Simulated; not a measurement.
The system is Se.

```
Se
1.0
     2.78952    0.04509   -0.00335
     0.04509    2.79977    0.00512
    -0.00335    0.00512    2.84344
Se
1
Direct
  0.04528 0.00088 0.99280
```

The cell isn't the ideal one: cell strained at random at fixed volume.

Base run:

- Program: an electronic-structure code
- Functional: BLYP
- Dispersion: D3(BJ)
- Potentials or basis: all-electron LAPW, scalar-relativistic
- Cutoff: 206 eV (chosen from the basis error)
- Basis error allowed: 0.001 eV/atom
- k mesh: 9 × 9 × 9
- Occupations: tetrahedron
- Spin: no spin polarisation

Its results: band gap on the k mesh none (metal or under the smearing width); pressure 0.6 GPa.

Q: The run is repeated on the same cell with these changes: functional from BLYP to r2SCAN; occupations from tetrahedron to fermi-dirac, width 0.1 eV. What comes out?

A: Band gap on the k mesh none (metal or under the smearing width); pressure -0.5 GPa.

Caveats: pairwise dispersion overbinds metals, which lowers pressure and volume; with tetrahedron occupations forces and stress needn't match the slope of the energy (some runs); the dispersion damping was fitted for another functional or another form of the correction (some runs).

Wall-clock times: BLYP+D3(BJ) single point, 37 s; r2SCAN+D3(BJ) single point, 49 s. They ran on one thread of Intel Xeon at 2.5 GHz (Skylake/Cascade Lake). The times give a sense of scale, and aren't a controlled comparison. The hosts were shared with other jobs. The program was a development build.
